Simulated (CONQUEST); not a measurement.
# LiHg (Pm-3m) in CONQUEST: reference runs

Aim: a first look at LiHg with PBE, on the cell as given and on a disturbed one.

All numbers are computed with CONQUEST 1.3; they aren't measurements. Logs are shortened: lines on timing, memory, paths and dates and some standing lists are left out, and cuts for length are marked.

**1. Starting point**

It takes space group Pm-3m (No. 221, cubic). The conventional cell has a = 3.287 Å, b = 3.287 Å, c = 3.287 Å, α = 90.00°, β = 90.00°, γ = 90.00°. Hg (site symmetry m-3m) is surrounded by 8 Li at 2.85 Å. Li (site symmetry m-3m) has 8 Hg at 2.85 Å as nearest neighbours.

**2. Single point, PBE**

Input file Conquest_input:

```
IO.Title LiHg
IO.Coordinates coords.dat
IO.FractionalAtomicCoords T
IO.Iprint 2
IO.Iprint_init 1
General.NumberOfSpecies 2
General.PseudopotentialType hamann
AtomMove.TypeOfRun static
AtomMove.FullStress T
Grid.GridCutoff 120
DM.SolutionMethod diagon
Diag.MPMesh T
Diag.GammaCentred T
Diag.MPMeshX 8
Diag.MPMeshY 8
Diag.MPMeshZ 8
Diag.kT 0.00183747
minE.SCTolerance 1e-6
SC.MaxIters 100
IO.AtomChargeOutput T
IO.DumpChargeDensity T
IO.DumpTotPot T
%block ChemicalSpeciesLabel
1 200.590 Hg
2 6.940 Li
%endblock
```

Input file coords.dat:

```
    6.2115297716     0.0000000000     0.0000000000
    0.0000000000     6.2115297716     0.0000000000
    0.0000000000     0.0000000000     6.2115297716
2
  0.5000000000   0.5000000000   0.5000000000 1 T T T
  0.0000000000   0.0000000000   0.0000000000 2 T T T
```

Potentials or basis: PseudoDojo NC PBE, DZP, grid cutoff 120 Ha.

The run is started by

```console
Conquest
```

What it wrote:

```text
Simulation cell dimensions:     6.2115 a0 x     6.2115 a0 x     6.2115 a0

      Atomic coordinates (a0)
         Atom         X         Y         Z  Species
            1    3.1058    3.1058    3.1058        1
            2    0.0000    0.0000    0.0000        2

         Monkhorst-Pack mesh:   8 x   8 x   8 gamma-centred
        This calculation includes non-local pseudopotentials,
         with a maximum core radius of     10.08002921

    Job title: LiHg
    Job to be run: static calculation

[... 5 lines left out ...]
      Using Fermi-Dirac smearing

    Integration grid size:     32 x   32 x   32

    Integration grid spacing:  0.194 a0 x 0.194 a0 x 0.194 a0

    Number of species:  2
    --------------------------------------------------------
    |   #  mass (au)  Charge (e)  SF Rad (a0)  NSF  Label  |
    --------------------------------------------------------
    |   1    200.590      20.000        6.988   19  Hg     |
    |   2      6.940       3.000       10.288    6  Li     |
    --------------------------------------------------------
          SCF tolerance:                 0.00000100
          SCF iterations:               100

    The functional used will be GGA PBE96

           radial cut-off to be used is taken to be max PAO cut-off radius for this species:    6.619361

           greatest ang. mom. for making density from PAOs:  2

           radial cut-off to be used is taken to be max PAO cut-off radius for this species:   10.080029

           greatest ang. mom. for making density from PAOs:  1
    Minimum blocs/proc is      512. Maximum blocs/proc is      512
    set_atom_dens: In set_atomic_density, electrons :      23.000000000000
 matrix_size & matrix_size_padH =           25          25

    Screened ion int: energy:    -134.832123126815 Ha

    new_SC_potl: Starting.  Tolerance:  0.10000E-05

    PulayMixSC: Starting Pulay mixing, A_up =  0.500 A_dn =  0.500
    PulayMixSC: Spin non-polarised calculation.
          Harris-Foulkes Energy            :      -173.852453260312302 Ha
          GroundState Energy (E-(1/2)TS)   :      -173.852659809773684 Ha
          Free Energy (E-TS)               :      -173.852866359235037 Ha
          DFT Total Energy                 :      -173.816846815369729 Ha
          Total number of electrons        :        23.000000000000291
    PulayMixSC: Pulay iteration     1 residual:              0.31484E-02
          Harris-Foulkes Energy            :      -173.837607797268049 Ha
          GroundState Energy (E-(1/2)TS)   :      -173.837796958527719 Ha
          Free Energy (E-TS)               :      -173.837986119787416 Ha
          DFT Total Energy                 :      -173.836643502779481 Ha
          Total number of electrons        :        22.999999334336295
    PulayMixSC: Pulay iteration     2 residual:              0.79200E-03
          Harris-Foulkes Energy            :      -173.837141772146339 Ha
          GroundState Energy (E-(1/2)TS)   :      -173.837336372116425 Ha
          Free Energy (E-TS)               :      -173.837530972086512 Ha
          DFT Total Energy                 :      -173.837104187144007 Ha
          Total number of electrons        :        22.999998792490295
    PulayMixSC: Pulay iteration     3 residual:              0.27356E-03
          Harris-Foulkes Energy            :      -173.837109394424687 Ha
          GroundState Energy (E-(1/2)TS)   :      -173.837303986057606 Ha
          Free Energy (E-TS)               :      -173.837498577690525 Ha
          DFT Total Energy                 :      -173.837108852286889 Ha
          Total number of electrons        :        22.999999028118946
    PulayMixSC: Pulay iteration     4 residual:              0.15709E-04
          Harris-Foulkes Energy            :      -173.837109044410226 Ha
          GroundState Energy (E-(1/2)TS)   :      -173.837303496142596 Ha
          Free Energy (E-TS)               :      -173.837497947874965 Ha
          DFT Total Energy                 :      -173.837108996828533 Ha
          Total number of electrons        :        22.999999639513359
    PulayMixSC: Pulay iteration     5 residual:              0.46390E-05
          Harris-Foulkes Energy            :      -173.837109384581964 Ha
          GroundState Energy (E-(1/2)TS)   :      -173.837303873205514 Ha
          Free Energy (E-TS)               :      -173.837498361829063 Ha
          DFT Total Energy                 :      -173.837109383904988 Ha
          Total number of electrons        :        22.999998508418990
    PulayMixSC: Pulay iteration     6 residual:              0.67542E-06
    PulayMixSC: Reached SCF tolerance of  0.67542E-06 after      6 iterations
      | Number of electrons      =        22.999999
      |* band energy as 2Tr[K.H] =       -33.358602785015265 Ha
      |  screened ion-ion energy =      -134.832123126815446 Ha
      |  Ha correction           =         1.210079556805335 Ha
      |  XC correction           =        -6.856458983964830 Ha
      | GS Energy as E-(1/2)TS   =      -173.837303873205514 Ha
      | Free Energy as E-TS      =      -173.837498361829063 Ha
      |* Harris-Foulkes energy   =      -173.837109384581964 Ha
      |* DFT total energy        =      -173.837109383904988 Ha
      |  estimated accuracy      =        -0.000000000676977 Ha

    force: Forces on atoms (Ha/a0)
    force:  Atom   X              Y              Z
    force:     1   0.0000000000   0.0000000000  -0.0000000000
    force:     2  -0.0000000000  -0.0000000000   0.0000000000

    force: Maximum force :        0.00000000(Ha/a0) on atom         1 in z direction
    force: Force Residual:        0.00000000 Ha/a0
    force: Total stress:         -3.44107749     0.00000000     0.00000000 GPa
                             0.00000000    -3.44107749     0.00000000
                             0.00000000     0.00000000    -3.44107749
    force: Average pressure:      3.44107749 GPa

    force: Finished force
    get_E_and_F: Change in energy during last step of electronic optimisation: -0.34017E-06

    BIBLIOGRAPHY: Please consider citing the following references in the conquest.bib file

    CONQUEST:         Bowler2002pt, Miyazaki2004, Nakata2020
    Basis:            Bowler2019
    DM:               Bowler:2006xr
    Pseudopotentials: Hamann2013, Bowler2019
    XC functional:    Perdew1996
```

It took 37 s on 1 thread of AMD EPYC 9R45 (Zen 5), shared host; peak memory 0.34 GiB.

Results:

| Property | Result |
| --- | --- |
| Free energy | -4730.3593 eV |
| Pressure | 3.4 GPa |
| Band gap on the k mesh | none (metal or under the smearing width) |

Caveat: the basis of atomic orbitals isn't converged, which shifts pressures, moduli and gaps.

**3. Single point, PBE (atoms moved at random, drawn with an rms of 0.05 Å)**

Conquest_input, as its differences from that of step 2:

```diff
@@ -20,4 +20,2 @@
 IO.AtomChargeOutput T
-IO.DumpChargeDensity T
-IO.DumpTotPot T
 %block ChemicalSpeciesLabel
```

Input file coords.dat:

```
    6.2115297716     0.0000000000     0.0000000000
    0.0000000000     6.2115297716     0.0000000000
    0.0000000000     0.0000000000     6.2115297716
2
  0.5146540000   0.5079280000   0.4900450000 1 T T T
  0.9843310000   0.9985540000   0.0155420000 2 T T T
```

Potentials or basis: PseudoDojo NC PBE, DZP, grid cutoff 120 Ha.

The run is started by

```console
Conquest
```

What it wrote:

```text
Simulation cell dimensions:     6.2115 a0 x     6.2115 a0 x     6.2115 a0

      Atomic coordinates (a0)
         Atom         X         Y         Z  Species
            1    3.1968    3.1550    3.0439        1
            2    6.1142    6.2025    0.0965        2

         Monkhorst-Pack mesh:   8 x   8 x   8 gamma-centred
        This calculation includes non-local pseudopotentials,
         with a maximum core radius of     10.08002921

    Job title: LiHg
    Job to be run: static calculation

[... 5 lines left out ...]
      Using Fermi-Dirac smearing

    Integration grid size:     32 x   32 x   32

    Integration grid spacing:  0.194 a0 x 0.194 a0 x 0.194 a0

    Number of species:  2
    --------------------------------------------------------
    |   #  mass (au)  Charge (e)  SF Rad (a0)  NSF  Label  |
    --------------------------------------------------------
    |   1    200.590      20.000        6.988   19  Hg     |
    |   2      6.940       3.000       10.288    6  Li     |
[... 58 lines left out ...]
    PulayMixSC: Pulay iteration     6 residual:              0.66259E-06
    PulayMixSC: Reached SCF tolerance of  0.66259E-06 after      6 iterations
      | Number of electrons      =        23.000012
      |* band energy as 2Tr[K.H] =       -33.362277902680781 Ha
      |  screened ion-ion energy =      -134.823408218269037 Ha
      |  Ha correction           =         1.205384621955928 Ha
      |  XC correction           =        -6.856250864619401 Ha
      | GS Energy as E-(1/2)TS   =      -173.836744972649598 Ha
      | Free Energy as E-TS      =      -173.836938309994252 Ha
      |* Harris-Foulkes energy   =      -173.836551635304943 Ha
      |* DFT total energy        =      -173.836551635029963 Ha
      |  estimated accuracy      =        -0.000000000274980 Ha

    force: Forces on atoms (Ha/a0)
    force:  Atom   X              Y              Z
    force:     1  -0.0039352695  -0.0004459845   0.0028006497
    force:     2   0.0040503449   0.0012460321  -0.0034259445

    force: Maximum force :        0.00405034(Ha/a0) on atom         2 in x direction
    force: Force Residual:        0.00515868 Ha/a0
    force: Total stress:         -3.80065375    -0.08220375     0.21887734 GPa
                            -0.08220375    -4.00415720     0.05814470
                             0.21887734     0.05814470    -3.86943845
    force: Average pressure:      3.89141647 GPa

    force: Finished force
    get_E_and_F: Change in energy during last step of electronic optimisation:  0.11080E-06

    BIBLIOGRAPHY: Please consider citing the following references in the conquest.bib file

    CONQUEST:         Bowler2002pt, Miyazaki2004, Nakata2020
    Basis:            Bowler2019
    DM:               Bowler:2006xr
    Pseudopotentials: Hamann2013, Bowler2019
    XC functional:    Perdew1996
```

Wall time 37 s (1 thread of AMD EPYC 9R45 (Zen 5), shared host); peak memory 0.34 GiB.

Results:

- Free energy: -4730.3441 eV
- Pressure: 3.9 GPa
- Largest force: 0.280 eV/Å
- Band gap on the k mesh: none (metal or under the smearing width)

Forces on the atoms (eV/Å):
```
Hg  -0.202 -0.023  0.144
Li   0.208  0.064 -0.176
```

Stress tensor (GPa, compression positive):
```
 3.80  0.08 -0.22
 0.08  4.00 -0.06
-0.22 -0.06  3.87
```

Levels at points of the mesh, in eV from the Fermi level:
```tsv
k point	band 10	band 11	band 12	band 13	band 14	band 15
(0.00, 0.00, 0.00)	-6.83	-6.83	5.68	5.70	5.73	11.41
(0.00, 0.00, 0.50)	-6.79	-4.63	-2.40	10.07	10.13	11.27
(0.00, 0.50, 0.00)	-6.79	-4.63	-2.40	10.12	10.14	11.24
(0.00, 0.50, 0.50)	-6.39	-1.80	-0.95	-0.93	5.45	10.78
(0.50, 0.00, 0.00)	-6.79	-4.62	-2.40	10.07	10.11	11.28
(0.50, 0.00, 0.50)	-6.39	-1.82	-0.95	-0.90	5.43	10.76
(0.50, 0.50, 0.00)	-6.39	-1.81	-0.95	-0.92	5.44	10.77
(0.50, 0.50, 0.50)	-6.37	1.15	3.23	3.27	3.35	5.23
```

Caveat: the basis of atomic orbitals isn't converged, which shifts pressures, moduli and gaps.
